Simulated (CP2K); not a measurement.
The system is TiSi.

```
Ti Si
1.0
     3.79895    0.00000    0.00000
     0.00000    2.80027    0.00000
     0.00000    0.46896    2.76073
Ti Si
1 1
Cartesian
  0.0000 0.1466 0.1238
  1.8995 1.8199 1.5368
```

The cell comes from a database or a generator and needn't be the stable form of this composition.

Base run:

| Item | Value |
| --- | --- |
| Program | CP2K 2026.2 |
| Functional | RPBE |
| Potentials or basis | POTENTIAL_UZH Ti GTH-PBE-q12, Si GTH-PBE-q4; TZVP-MOLOPT-PBE-GTH basis |
| Density cutoff | 6123 eV |
| k mesh | 7 × 10 × 10 |
| Occupations | gaussian, width 0.1 eV |
| Spin | no spin polarisation |

Its results: band gap on the k mesh none (metal or under the smearing width); pressure 1.8 GPa.

**Question.** The run is repeated on the same cell with these changes: functional from RPBE to PBE; occupations from gaussian, width 0.1 eV to gaussian, width 0.02 eV. What comes out?

**Answer.** Band gap on the k mesh none (metal or under the smearing width); pressure -0.3 GPa.

Caveats: the basis of atomic orbitals isn't converged, which shifts pressures, moduli and gaps; the potentials were made for another functional, which shifts forces and pressure (some runs).

Wall times with 2 atoms in the input: RPBE single point, 2.2 min; PBE single point, 2.2 min. They ran on one thread of Intel Xeon Platinum 8259CL (Skylake/Cascade Lake). Launch command: `OMP_NUM_THREADS=1 cp2k.psmp -i tisi_scf.inp -o tisi_scf.out`. Each time covers all that its run computed. The hosts were shared with other jobs, which can slow a run.
